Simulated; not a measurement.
Take a crystal in which Rb has been replaced by Na on all its sites, with the cell rescaled by a rough guess (in some cases also distorted within its space group) and nothing relaxed:

```xyz
4
Lattice="0.0000 3.5915 3.5915 3.5915 0.0000 3.5915 3.5915 3.5915 0.0000" Properties=species:S:1:pos:R:3 pbc="T T T"
Na    5.3873    5.3873    5.3873
Na    1.7958    1.7958    1.7958
Na    3.5915    3.5915    3.5915
P     0.0000    0.0000    0.0000
```

These are results of DFT PBEsol, scalar-relativistic, plane waves, PAW, not measurements.

Settings: cutoff 420 eV, Γ-centred mesh 8×8×8 on the computed 4-atom cell, Gaussian smearing of 0.01 eV; no spin polarisation.

Q: Will this cell want to expand or contract, and how hard?

A: The pressure is -2.5 GPa (positive in compression), so the cell would contract.

Q: Is it a metal on this mesh?

A: No: the gap is 0.23 eV, the least direct gap 0.23 eV.

Q: What is its energy against the elements in their standard states?

A: -0.270 eV/atom at this unrelaxed geometry, with the elements in the same functional.

Time and hardware: 3 timed runs behind this needed 2.2 to 5.8 s of wall time each, on one thread (processor not recorded). Among them: PBEsol single point, 3.4 s. The program was a development build.
